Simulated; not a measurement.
# GaN (P6_3mc): further runs

The runs below take GaN through band structure, Born charges and dielectric tensor, single point, equation of state, with PBE, PBEsol, r2SCAN.

All numbers are computed with an electronic-structure code; they aren't measurements. Logs are shortened: lines on timing, memory, paths and dates and some standing lists are left out, and cuts for length are marked.

**What was measured.**

From “Studying electronic properties in GaN without electrical contacts using γ-γ vs e−-γ Perturbed Angular Correlations”, 2019, pmc:6823545, for a bulk crystal of GaN: band gap 3.503 ± 0.005 eV (direct).

How close the calculation comes is told below.

## Step 1: The structure

It takes space group P6_3mc (No. 186, hexagonal). The conventional cell has a = 3.180 Å, b = 3.180 Å, c = 5.166 Å, α = 90.00°, β = 90.00°, γ = 120.00°. Around Ga (site symmetry 3m) lie 4 N at 1.94 to 1.95 Å. N (site symmetry 3m) is surrounded by 4 Ga at 1.94 to 1.95 Å.

## Step 2: Band structure, PBE, spin-orbit coupling, no magnetisation

The input, input.yaml:

```yaml
crystal:
  lattice:
    - [3.18, 0.0, 0.0]
    - [-1.59, 2.753960784, 0.0]
    - [0.0, 0.0, 5.166]
  atoms:
    - { symbol: Ga, position: [0.6666666667, 0.3333333333, 0.5] }
    - { symbol: Ga, position: [0.3333333333, 0.6666666667, 0.0] }
    - { symbol: "N", position: [0.6666666667, 0.3333333333, 0.875] }
    - { symbol: "N", position: [0.3333333333, 0.6666666667, 0.375] }
hamiltonian:
  xc: pbe
  pseudopotentials: { kind: paw_fr }
magnetization:
  noncollinear: true
  spin_orbit: true
kpoints:
  mp_grid: { grid: [10, 10, 5] }
  band_path:
    path:
      - [[0.0, 0.0, 0.0], [0.5, 0.0, 0.0], [0.3333333333, 0.3333333333, 0.0], [0.0, 0.0, 0.0], [0.0, 0.0, 0.5], [0.5, 0.0, 0.5], [0.3333333333, 0.3333333333, 0.5], [0.0, 0.0, 0.5]]
      - [[0.5, 0.0, 0.5], [0.5, 0.0, 0.0]]
      - [[0.3333333333, 0.3333333333, 0.0], [0.3333333333, 0.3333333333, 0.5]]
    npoints: 14
scf:
  occupations: { method: fermi_dirac, width: 0.05 }
  n_extra_bands: 10
output:
  forces: true
  stress: true
  eigenvalues: true
  fatbands: true
```

Potentials or basis: built-in PAW.

Command:

```
> dft run input.yaml --threads 2 --pin off --max-ram 5120MiB --backend cpu --events-out ev --progress --plain --runs-dir out
```

Standard output:

```text
Warning: RAYON_NUM_THREADS=2 ignored (pool sized by the plan → 2); use --threads N
scf.n_extra_bands = 10 over 36 filled bands (N_el = 36.0): the run solves 46 bands
Engine: dft, aarch64-unknown-linux-gnu
Pseudopotentials: kind: paw_fr
Pseudopotential: Ga, paw_fr, valence charge 13, recommended cutoff 420 eV (normal), Ga.paw#standard-fr
Pseudopotential: N, paw_fr, valence charge 5, recommended cutoff 420 eV (normal), N.paw#standard-fr
Functional definition: PBE
  parameter kappa = 0.804
  parameter beta = 0.06672455060314922
  exchange = pbe_x(kappa = kappa, mu = beta*pi^2/3)
  correlation = pbe_c(beta = beta)
non-collinear run that drives no moment, with spin-orbit: no starting moment large enough to seed its density (crystal.atoms[].spin), no starting occupations that ask for one, no magnetisation constraint and no magnetic field, so the semilocal B_xc is pinned to zero
Crystal: 4 atoms, lattice volume = 45.242 Å³
Basis set: ecut = 420 eV, 881 PW (Γ), exchange–correlation on 48×48×72 points (8 copies of the dense FFT grid, shifted against one another)
Bands: 46, of which v1, the nominal top of the filled ones, is band 36 counted from 1 (35 counted from 0)
Symmetry: 12 space group operations + 12 with time reversal
Magnetic group: BNS 186.204 (UNI 1434), of the structure as read, at distance tolerance 3.6e-5 Å
k-points: 42 of 500 (time reversal used)
Projection manifold: j_resolved (fully-relativistic pseudo-atomic orbitals)
Non-local potential: Ga, projectors of the file, l = 0: 2, l = 1: 4, l = 2: 6, l = 3: 2
Non-local potential: N, projectors of the file, l = 0: 2, l = 1: 4, l = 2: 2
PAW form: soft (Blöchl's): semilocal exchange-correlation on the pseudo side does not see the compensation charge
PAW one-centre angular grid: Ga, 590 points (default); XC on 64 Gauss nodes
PAW one-centre angular grid: N, 110 points (default); XC on 64 Gauss nodes
Initial density: superposition of atomic densities (chi_scale 0.1, normalization cell, long waves kept (reshape's long-wave potential 0.00 eV rms))
Initial wavefunctions: pseudopotential atomic-orbital guess
Functional: x = pbe(κ = 0.804, μ = 0.2195149727645171), c = pbe(β = 0.06672455060314922)
SCF iter   1: F=—  HF=-8337.333874 eV  |F-HF|=—  |Δ(HF+E_count)|=         —  Δρ=1.07e-1  dr2=5.00e0  dr2_m=0.00e0 (ungated)  ethr=3.10e-3  |M|=0.00e0 ∫|m|=0.00e0 μB  |m|>n=0.0e0 m-floor=0.0e0 τ_xc=0.0e0  β_m=0.30  ⟨swp⟩=5.2  Hψ=8095  notcnv=0  defer=15
preconditioner: auto → Resta (q_TF=auto, 2.626 Å⁻¹)  ε∞=4.6  [insulator: Δε(μ)=2.776 eV  Ē_g=17.568 eV  σ=0.050 eV  W_gap=1.00  n_scr=22 (ndim 8)  ℏωp=33.1 eV  f_vac=0.000  D(μ)=0.00/eV (n_scr^D=0)  ε∞_Penn≈4.6]
spin=Noncollinear: Resta preconditioning applied to the charge; magnetization (m_x, m_y, m_z) channels mix plain (no charge-response kernel on spin).
SCF iter   2: F=—  HF=-8336.311332 eV  |F-HF|=—  |Δ(HF+E_count)|=    1.02e0  Δρ=6.04e-2  dr2=1.45e0  dr2_m=0.00e0 (ungated)  ethr=3.10e-3  |M|=0.00e0 ∫|m|=0.00e0 μB  |m|>n=0.0e0 m-floor=0.0e0 τ_xc=0.0e0  β_m=0.46  ⟨swp⟩=2.0  Hψ=2965  notcnv=0  defer=170
SCF iter   3: F=—  HF=-8335.965587 eV  |F-HF|=—  |Δ(HF+E_count)|=   3.46e-1  Δρ=2.15e-2  dr2=1.27e-1  dr2_m=0.00e0 (ungated)  ethr=3.10e-3  |M|=0.00e0 ∫|m|=0.00e0 μB  |m|>n=0.0e0 m-floor=0.0e0 τ_xc=0.0e0  β_m=0.71  ⟨swp⟩=2.0  Hψ=2534  notcnv=0  defer=170
SCF iter   4: F=—  HF=-8335.956549 eV  |F-HF|=—  |Δ(HF+E_count)|=   9.04e-3  Δρ=3.15e-3  dr2=5.18e-3  dr2_m=0.00e0 (ungated)  ethr=3.52e-4  |M|=0.00e0 ∫|m|=0.00e0 μB  |m|>n=0.0e0 m-floor=0.0e0 τ_xc=0.0e0  β_m=0.67  ⟨swp⟩=2.9  Hψ=3669  notcnv=0  defer=166
SCF iter   5: F=—  HF=-8335.956379 eV  |F-HF|=—  |Δ(HF+E_count)|=   1.70e-4  Δρ=2.35e-3  dr2=1.54e-3  dr2_m=0.00e0 (ungated)  ethr=1.44e-5  |M|=0.00e0 ∫|m|=0.00e0 μB  |m|>n=0.0e0 m-floor=0.0e0 τ_xc=0.0e0  β_m=0.79  ⟨swp⟩=2.0  Hψ=3482  notcnv=0  defer=166
SCF iter   6: F=—  HF=-8335.957460 eV  |F-HF|=—  |Δ(HF+E_count)|=   1.08e-3  Δρ=5.18e-4  dr2=8.66e-5  dr2_m=0.00e0 (ungated)  ethr=4.28e-6  |M|=0.00e0 ∫|m|=0.00e0 μB  |m|>n=0.0e0 m-floor=0.0e0 τ_xc=0.0e0  β_m=0.90  ⟨swp⟩=2.0  Hψ=3022  notcnv=0  defer=166
SCF iter   7: F=—  HF=-8335.957587 eV  |F-HF|=—  |Δ(HF+E_count)|=   1.28e-4  Δρ=9.67e-5  dr2=3.97e-6  dr2_m=0.00e0 (ungated)  ethr=2.41e-7  |M|=0.00e0 ∫|m|=0.00e0 μB  |m|>n=0.0e0 m-floor=0.0e0 τ_xc=0.0e0  β_m=0.95  ⟨swp⟩=2.0  Hψ=2856  notcnv=0  defer=166
SCF iter   8: F=-8335.957596 eV  HF=-8335.957596 eV  |F-HF|=1.00e-7  |Δ(HF+E_count)|=   8.79e-6  Δρ=1.39e-5  dr2=7.59e-8  dr2_m=0.00e0 (ungated)  ethr=2.78e-10  |M|=0.00e0 ∫|m|=0.00e0 μB  |m|>n=0.0e0 m-floor=0.0e0 τ_xc=0.0e0  ⟨swp⟩=8.9  Hψ=9816  notcnv=0
SCF 1 converged in 8 iterations: F = -8335.957596 eV  dr2 = 7.59e-8
NSCF: frozen V_eff on 129 k-points
SCF converged after 8 iterations
Magnetization: |M| = 0.0000 μB,  M = (+0.0000, +0.0000, +0.0000) μB
Absolute magnetization: 0.0000 μB (∫|m|)
  site 0: m = (+0.0000, +0.0000, +0.0000) μB, |m| = 0.0000 μB  (R = 0.80 Å)
  site 1: m = (+0.0000, +0.0000, +0.0000) μB, |m| = 0.0000 μB  (R = 0.80 Å)
  site 2: m = (+0.0000, +0.0000, +0.0000) μB, |m| = 0.0000 μB  (R = 0.80 Å)
  site 3: m = (+0.0000, +0.0000, +0.0000) μB, |m| = 0.0000 μB  (R = 0.80 Å)
Free energy (F): -8335.957596 eV
Harris-Foulkes:  -8335.957596 eV  (|F-HF|=1.00e-7)
Internal energy: -8335.957596 eV  (E = F + TS)
E sigma→0 (E₀):  -8335.957596 eV
Fermi energy:    10.870244 eV
--- Per-component energies (eV) ---
  E_band       = -5.324455
  E_kinetic    = 495.433446
  E_local      = -3888.834101  (includes V_loc(G=0)·N_el)
  E_nonlocal   = 949.140808
  E_hartree    = 1791.383021
  E_xc         = -257.993769
  E_vxc        = -268.803692  (∫ρ·V_xc dr)
  E_paw        = -4241.260327  (= ΣΔE_a)
  E_vpaw       = -875.026793  (= ΣTr[D̂ρ^β])
  E_aug_tail   = 0.000054  (compensation charges beyond the density's cutoff)
  E_ewald      = -3183.826728
  E_smearing   = -0.000000  (= −TS)
  E_closure    = 0.000000  (closes the sum)
  Σ components = -8335.957596   (vs F -8335.957596, Δ=0.00e0)
--- Forces (eV/Å), atoms counted from 1 ---
  atom   1  Ga     0.00000000    -0.00000000    -0.13689454
  atom   2  Ga    -0.00000000     0.00000000    -0.13689454
  atom   3  N      0.00000000    -0.00000000     0.13689187
  atom   4  N      0.00000000     0.00000000     0.13689187
  max |Σ_I F_I| component: 5.33e-6 eV/Å
--- Stress (GPa, compression-positive) ---
        6.555806       0.000000      -0.000000
        0.000000       6.555806       0.000000
       -0.000000       0.000000       8.708850
  P = ⅓ Tr σ = 7.2735 GPa (72.735 kbar)
--- Band table (eV; the first three rows and the last of 42) ---
  k-point 0: bands = ["-6.2155", "-6.2155", "-5.2881", "-5.2881", "-3.8352", "-3.8352", "-3.8274", "-3.8274", "-3.7881", "-3.7881", "-3.4627", "-3.4627", "-3.4403", "-3.4403", "-3.3299", "-3.3299", "-3.2814", "-3.2814", "-3.2616", "-3.2616", "-3.1312", "-3.1312", "-1.9891", "-1.9891", "2.7079", "2.7079", "8.7763", "8.7763", "8.8022", "8.8022", "9.7911", "9.7911", "9.8490", "9.8490", "9.8546", "9.8546", "11.8161", "11.8161", "14.1545", "14.1545", "19.1039", "19.1039", "19.6595", "19.6595", "19.8775", "19.8775"]
  k-point 1: bands = ["-6.0985", "-6.0985", "-5.3337", "-5.3337", "-3.8326", "-3.8326", "-3.8017", "-3.8017", "-3.7944", "-3.7944", "-3.4743", "-3.4743", "-3.4524", "-3.4524", "-3.3230", "-3.3230", "-3.2685", "-3.2685", "-3.2476", "-3.2476", "-3.1423", "-3.1423", "-2.3745", "-2.3745", "3.4301", "3.4301", "8.7229", "8.7229", "8.8737", "8.8737", "8.8985", "8.8985", "9.7410", "9.7410", "9.7500", "9.7500", "12.6951", "12.6951", "14.2289", "14.2289", "18.8370", "18.8370", "19.6429", "19.6429", "19.9145", "19.9145"]
  k-point 2: bands = ["-5.8055", "-5.8055", "-5.5029", "-5.5029", "-3.8237", "-3.8237", "-3.8091", "-3.8091", "-3.7034", "-3.7034", "-3.5615", "-3.5615", "-3.4065", "-3.4065", "-3.3366", "-3.3366", "-3.2176", "-3.2176", "-3.2126", "-3.2126", "-3.1725", "-3.1725", "-2.9699", "-2.9699", "5.0452", "5.0452", "6.9254", "6.9254", "9.1331", "9.1331", "9.1543", "9.1543", "9.4645", "9.4645", "9.4798", "9.4798", "13.8064", "13.8064", "14.2835", "14.2835", "18.4012", "18.4012", "18.6497", "18.6497", "19.9888", "19.9888"]
  k-point 41: bands = ["-5.1630", "-5.1611", "-5.1189", "-5.0891", "-3.7669", "-3.7576", "-3.6732", "-3.6686", "-3.6083", "-3.5528", "-3.4499", "-3.4318", "-3.3128", "-3.3115", "-3.2536", "-3.2473", "-3.1979", "-3.1969", "-3.1667", "-3.1658", "-1.7012", "-1.6940", "-1.5616", "-1.5329", "3.6391", "3.6408", "3.7688", "3.7718", "5.4344", "5.4367", "6.1804", "6.1826", "8.0275", "8.0464", "8.3315", "8.3363", "16.1664", "16.1706", "16.2114", "16.2121", "17.1881", "17.2117", "17.7063", "17.7118", "18.8406", "18.8530"]
```

Wall time 71 s (2 threads of Arm Neoverse N1, shared host); peak memory 0.53 GiB.

Results:

```yaml
Free_energy: -8335.9576 eV
Pressure: 7.3 GPa
Largest_force: 0.137 eV/Å
Band_gap_on_the_k_mesh: 1.96 eV, direct
Band_gap_along_the_path: 1.96 eV, direct
```

Forces in eV/Å, atoms in the order of the input:
```
Ga   0.000  0.000 -0.137
Ga   0.000  0.000 -0.137
N    0.000  0.000  0.137
N    0.000  0.000  0.137
```

Levels at the corners of the path, in eV from the valence-band top:
```tsv
point	band 33	band 34	band 35	band 36	band 37	band 38	band 39	band 40
Γ	-0.01	-0.01	0.00	0.00	1.96	1.96	4.30	4.30
M	-2.27	-2.27	-0.99	-0.99	5.08	5.08	5.61	5.61
K	-3.04	-3.02	-2.72	-2.72	5.13	5.13	7.86	7.87
Γ	-0.01	-0.01	0.00	0.00	1.96	1.96	4.30	4.30
A	-0.54	-0.54	-0.54	-0.54	4.29	4.29	4.29	4.29
L	-1.92	-1.92	-1.92	-1.92	4.43	4.43	4.43	4.43
H	-1.51	-1.51	-1.51	-1.51	6.48	6.48	6.50	6.50
A	-0.54	-0.54	-0.54	-0.54	4.29	4.29	4.29	4.29
L	-1.92	-1.92	-1.92	-1.92	4.43	4.43	4.43	4.43
M	-2.27	-2.27	-0.99	-0.99	5.08	5.08	5.61	5.61
K	-3.04	-3.02	-2.72	-2.72	5.13	5.13	7.86	7.87
H	-1.51	-1.51	-1.51	-1.51	6.48	6.48	6.50	6.50
```

Caveat: the pressure holds a Pulay correction of +0.5 GPa for the finite cutoff.

[end of part 1 of 2]
